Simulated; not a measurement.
# Step by step: CrCoPt2, relaxation of cell and atoms

Method: DFT, PBE, PAW with the program's default frozen-core files, scalar-relativistic.

Command: `dft run input.yaml --threads 1 --pin off --max-ram 6144MiB --backend cpu --events-out ev --progress --plain --runs-dir out` The run took 3 min on 1 thread of Intel(R) Xeon(R) Platinum 8259CL CPU @ 2.50GHz (Skylake/Cascade Lake) (shared host).

```yaml
crystal:
  lattice:
    - [3.819, 0.0, 0.0]
    - [0.0, 3.819, 0.0]
    - [0.0, 0.0, 3.746]
  atoms:
    - { symbol: Cr, position: [0.0, 0.0, 0.0], spin: 3.0 }
    - { symbol: Co, position: [0.5, 0.5, 0.0], spin: 2.0 }
    - { symbol: Pt, position: [0.0, 0.5, 0.5] }
    - { symbol: Pt, position: [0.5, 0.0, 0.5] }
magnetization:
  spin_polarized: true
kpoints:
  mp_grid: { grid: [9, 9, 9] }
scf:
  occupations: { method: fermi_dirac, width: 0.05 }
hamiltonian:
  xc: pbe
  pseudopotentials: { kind: paw }
output:
  forces: true
  stress: true
  efg: { contact_densities: true }
  write_density: true
  write_potential: true
  elf: true
  volumetric_format: npy
relax:
  f_tol: 0.005
  max_steps: 80
  cell: {}
```

No spin–orbit coupling, which matters for the heavy atoms here.

The run is spin-polarised from parallel moments and ends with 1.11 μB in the cell; other orders may lie lower.

The cell comes from COD entry 1525473, which wasn't checked; take it as a given geometry.

The cutoff is 420 eV; energies and pressures of the walk include the program's estimate of the Pulay term.

Each frame lists the cell vectors (Å), then Cartesian positions (Å); symmetry keeps all forces zero. Free energies count from the first step, -33550.6910 eV.

The walk took 5 evaluations in all; steps that aren't listed are left out.

Step 1: E = 0.0 meV, P = 2.51 GPa

```
cell 3.8190 0.0000 0.0000 0.0000 3.8190 0.0000 0.0000 0.0000 3.7460
Cr    0.0000    0.0000    0.0000
Co    1.9095    1.9095    0.0000
Pt    0.0000    1.9095    1.8730
Pt    1.9095    0.0000    1.8730
```

Step 2:

```
cell 3.8598 0.0000 0.0000 0.0000 3.8598 0.0000 0.0000 0.0000 3.7301
Cr    0.0000    0.0000    0.0000
Co    1.9299    1.9299    0.0000
Pt    0.0000    1.9299    1.8651
Pt    1.9299    0.0000    1.8651
```

(1) Give the energy, pressure of step 2.

(2) How does the relaxation end?

Answers

(1) E = -7.0 meV, P = -1.03 GPa
```
Cr    0.0000    0.0000    0.0000
Co    1.9299    1.9299    0.0000
Pt    0.0000    1.9299    1.8651
Pt    1.9299    0.0000    1.8651
```

(2) It converges, with a = 3.851 Å, b = 3.851 Å, c = 3.728 Å, α = 90.00°, β = 90.00°, γ = 90.00° (conventional cell, space group P4/mmm). The last solve (on a basis chosen afresh for the final cell, so its energy is not quite comparable) gives E = -8.6 meV, P = 0.00 GPa:
```
cell 3.8509 0.0000 0.0000 0.0000 3.8509 0.0000 0.0000 0.0000 3.7282
Cr    0.0000    0.0000    0.0000
Co    1.9254    1.9254    0.0000
Pt    0.0000    1.9254    1.8641
Pt    1.9254    0.0000    1.8641
```
